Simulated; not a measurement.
The cell is a 4-atom cell of BaAlGeH (P3m1) from a materials database; cell and atoms were relaxed with r2SCAN. It is trigonal, P3m1 (No. 156); conventional cell a = 4.346 Å, c = 5.260 Å, 21.52 Å³ an atom. Ba is surrounded by 3 H at 2.61 Å and 6 Ge at 3.46–3.82 Å; Al is surrounded by 1 H at 1.72 Å and 3 Ge at 2.55 Å; Ge is surrounded by 3 Al at 2.55 Å and 6 Ba at 3.46–3.82 Å; H is surrounded by 1 Al at 1.72 Å and 3 Ba at 2.61 Å.

```cif
data_structure
_symmetry_space_group_name_H-M 'P 1'
_symmetry_Int_Tables_number 1
_cell_length_a 4.3465
_cell_length_b 4.3465
_cell_length_c 5.2603
_cell_angle_alpha 90.000
_cell_angle_beta 90.000
_cell_angle_gamma 120.000
_cell_volume 86.06
loop_
_atom_site_label
_atom_site_type_symbol
_atom_site_fract_x
_atom_site_fract_y
_atom_site_fract_z
_atom_site_occupancy
Ba1 Ba 0.33333 0.66667 0.10176 1
Al1 Al 0.00000 0.00000 0.64148 1
Ge1 Ge 0.66667 0.33333 0.55428 1
H1 H 0.00000 0.00000 0.96848 1
```

The questions ask for values computed with a PAW code on this geometry. No magnetic order and no zero-point or thermal motion.

Given (12×12×6 mesh): The LDA gap is indirect, 0.68 eV (H–A (0.95 of the way from H) to k = (0, 0.453, -0.146)), below the direct gap of 1.14 eV at k = (0, 0.417, -1/6).

Problem. Estimate the gap with PBE+SOC on 12×12×6.

Solution. With PBE+SOC the valence top lies at H–A (0.95 of the way from H) and the conduction bottom at k = (0, 0.453, -0.146), 0.70 eV higher; the smallest vertical gap, at k = (0, 0.417, -1/6), is 1.15 eV. The gap differs by +0.02 eV from LDA's.

Problem. Estimate the gap with r2SCAN on 12×12×6.

Solution. The r2SCAN gap is indirect, 1.02 eV (H–A (0.95 of the way from H) to k = (0, 0.453, -0.146)), below the direct gap of 1.43 eV at k = (0, 0.417, -1/6). The gap differs by +0.34 eV from LDA's.

Problem. Estimate the gap with DDH-PBE0 on 6×6×4.

Solution. DDH-PBE0 gives an indirect gap of 1.02 eV, from H–A (0.95 of the way from H) to k = (0, 0.453, -0.146); the least direct gap is 1.45 eV at k = (0, 0.417, -1/6). The share of exact exchange is 0.068. The gap differs by +0.34 eV from LDA's.

Problem. Estimate the gap with PBE0 on 6×6×4.

Solution. With PBE0 the valence top lies at H–A (0.95 of the way from H) and the conduction bottom at k = (0, 0.453, -0.146), 1.79 eV higher; the smallest vertical gap, at k = (0, 0.417, -1/6), is 2.25 eV. The gap differs by +1.11 eV from LDA's.

Problem. What are ε∞ and the Born charges with r2SCAN?

Solution. The electronic dielectric tensor ε∞ is 13.26 along x and y, 10.33 along z. Born charges, averaged over directions: Ba +2.23, Al +1.91, Ge -2.64, H -1.50 e.

Only the levels marked +SOC include spin-orbit coupling.

Where an edge lies off the special points, it is a point of the mesh or the k point where a search put PBE's edge or least direct gap, reused for the other functionals, whose own edges may lie a little apart.

Coordinates of k points refer to the reciprocal vectors of the primitive cell of the runs.

The meshes of the hybrids are coarse, so their gaps aren't converged to the digits shown.

PBE's own run along the path (0.80 eV) came before the search for the edges and missed one, so it isn't listed.

Run times: 10 timed runs behind this (inputs of 4 atoms) needed 12 s to 4.1 min of wall time each (median 49 s), on 2 threads of Arm Neoverse V1. Among them: LDA single point, 12 s; PBE band structure, 16 s; PBE relaxation, 17 s; r2SCAN single point, 25 s; r2SCAN relaxation, 30 s; PBE0 single point, 2.9 min. Launch command: `dft run input.yaml --threads 2 --pin off --max-ram 2211MiB --backend cpu --events-out ev --progress --plain --runs-dir out`. The times give a sense of scale, and aren't a controlled comparison. The hosts were shared, and the program was a development build.
